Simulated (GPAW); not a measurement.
Crystal: Hf.

```xyz
2
Lattice="3.1967 0.0000 0.0000 -1.5983 2.7684 0.0000 0.0000 0.0000 5.0578" Properties=species:S:1:pos:R:3 pbc="T T T"
Hf    1.5984    0.9228    3.7934
Hf    0.0000    1.8456    1.2645
```

```yaml
Program: GPAW 26.7.0
Task: relaxation of cell and atoms
Functional: BLYP
Potentials_or_basis: PAW data sets generated in the run's folder for this functional
Cutoff: 600 eV
Basis: pw
k_mesh: 10 × 10 × 5
Occupations: fermi-dirac, width 0.05 eV
Spin: no spin polarisation
```

At the start: pressure 3.5 GPa; volume 22.38 Å³/atom.

Where does the relaxation end?

Over 10 steps the energy falls by 7.8 meV/atom and the volume is 23.12 Å³/atom (+3.3 %); space group P6_3/mmc (No. 194, to 0.05 Å).

The path:
| step | energy change (eV) | largest force (eV/Å) | pressure (GPa) | volume (Å³) |
| --- | --- | --- | --- | --- |
| 1 | 0.0000 | 0.0000 | 3.53 | 44.76 |
| 2 | -0.0064 | 0.0000 | 2.69 | 45.09 |
| 3 | -0.0135 | 0.0000 | 1.25 | 45.69 |
| 4 | -0.0152 | 0.0000 | -0.39 | 46.41 |
| 5 | -0.0153 | 0.0000 | -0.37 | 46.40 |
| 6 | -0.0153 | 0.0000 | -0.33 | 46.38 |
| 7 | -0.0154 | 0.0000 | -0.26 | 46.36 |
| 8 | -0.0155 | 0.0000 | -0.19 | 46.32 |
| 9 | -0.0155 | 0.0000 | -0.10 | 46.28 |
| 10 | -0.0156 | 0.0000 | -0.01 | 46.24 |

Final structure:
```
Hf
1.0
     3.23429    0.00000    0.00000
    -1.61714    2.80097    0.00000
     0.00000    0.00000    5.10472
Hf
2
Direct
  0.66667 0.33333 0.75000
  0.33333 0.66667 0.25000
```

Caveat: the real-space grid changes only in steps as the cell moves.

Run time: the BLYP cell relaxation behind this (2 atoms in its input) took 3.9 min (wall time) on one thread of Arm Neoverse V1. The host was shared with other jobs.
